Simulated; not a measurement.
Input and command of a plane-wave DFT calculation:

```yaml
crystal:
  lattice:
    - [3.7698601182, 0.0, 0.0]
    - [0.0, 3.7698601182, 0.0]
    - [0.0, 0.0, 3.7698601182]
  atoms:
    - { symbol: In, position: [0.0, 0.0, 0.0] }
    - { symbol: F, position: [0.5, 0.0, 0.0] }
    - { symbol: F, position: [0.0, 0.5, 0.0] }
    - { symbol: F, position: [0.0, 0.0, 0.5] }
basis:
  ecutwfc: 420
kpoints:
  mp_grid: { grid: [6, 6, 6] }
hamiltonian:
  xc: lda
scf:
  occupations: { method: gaussian, width: 0.1 }
output:
  forces: true
  stress: true
  eigenvalues: true
relax:
  adjacent_minimum: "off"
  f_tol: 0.05
  max_steps: 60
  cell: { stress_tol: 0.5 }
```

```bash
dft run input.yaml --threads 1 --pin off --max-ram 2560MiB --backend cpu --events-out ev --progress --plain --runs-dir out
```

Processor: Arm Neoverse V1, 1 thread, on a host shared with other jobs.

Q: Estimate time, memory and problem size.

A: About 16 s on 1 thread of Arm Neoverse V1, with other jobs on the host, peak memory 0.32 GiB. It solves 21 bands at 20 k points (the mesh reduced by symmetry) with about 1357 plane waves (on the last cell), in 48 SCF iterations over 8 ionic steps.
